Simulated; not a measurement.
# MgO with Na replacing Mg — gradients around a point defect

Defect: Na replacing Mg, cell charge -1, 54 atoms; a supercell of MgO (rock salt type, Fm-3m) built from a measured structure from the Crystallography Open Database (COD) (the entry's cell lengths or inner coordinates differ somewhat from later room-temperature determinations), with all atoms left at the host's positions.

Space group Fm-3m (No. 225); a = 12.6510 Å.

| site | Wyckoff | site symmetry | x | y | z |
| --- | --- | --- | --- | --- | --- |
| Na | 4a | m-3m | 0.0000 | 0.0000 | 0.0000 |
| Mg2 | 48h | m.m2 | 0.1667 | 0.1667 | 0.0000 |
| Mg5 | 32f | .3m | 0.3333 | 0.1667 | 0.1667 |
| Mg15 | 24e | 4m.m | 0.5000 | 0.5000 | 0.3333 |
| O28 | 32f | .3m | 0.1667 | 0.1667 | 0.1667 |
| O30 | 24e | 4m.m | 0.5000 | 0.5000 | 0.1667 |
| O32 | 48i | m.m2 | 0.5000 | 0.3333 | 0.3333 |
| O41 | 4b | m-3m | 0.5000 | 0.5000 | 0.5000 |

One atom of each set is listed; the run and its k-mesh use a cell of 54 atoms with edges of 8.95, 8.95, 8.95 Å.

Level of theory: DFT, PBE, plane waves and PAW, scalar-relativistic, 420 eV cutoff, Γ-centred 3×3×3 k-points, Fermi–Dirac smearing 0.01 eV, cell charge -1.

C_Q = eQV_zz/h, which is 24.18 MHz for Q = 1 b and V_zz = 10²¹ V/m²; η = (V_xx − V_yy)/V_zz.

Moments used: Q(23Na) = 104.0 mb; Q(17O) = -25.58 mb; Q(25Mg) = 199.4 mb.

Q: List the sites by distance from the defect with their parameters.

A: The run is not spin-polarised.

```csv
site,atoms alike,distance (Å),to the next image (Å),V_zz (10²¹ V/m²),η,C_Q (MHz)
Na,1,0.00,8.95,0.00,–,0
O30,6,2.11,7.60,-2.39,0.00,1.48
Mg2,12,2.98,5.96,0.25,0.16,1.19
O28,8,3.65,6.33,-0.35,0.00,0.219
Mg15,6,4.22,6.67,-0.40,0.00,-1.91
O32,12,4.71,4.71,-0.53,0.06,0.330
Mg5,8,5.16,5.16,-0.011,0.00,-0.055
O41,1,6.33,6.33,0.00,–,0
```

In the pure host every site is cubic and has no gradient, so all of these come from the defect and its images; values under about 0.05 can also be numerical noise.

The impurity has 6 O at 2.11 Å.

The defect repeats with the cell of 54 atoms, so it feels its images. O32, Mg5 and O41 lie about as near to a second image as to the first, so V_zz and η there (zeros too) aren't those beside a lone defect. A uniform background compensates the cell's charge. The neighbours have not yet relaxed around the defect (largest force 2.0 eV/Å), and relaxing can change the values around it severalfold.

Hardware: 1 thread of Arm Neoverse V1 (aarch64; 8 cores open to the job, memory cap 3.0 GiB, no GPU), a shared host with a load of 0.3 a core. Wall time 90 s, CPU time 91 s, peak memory 1.2 GiB.
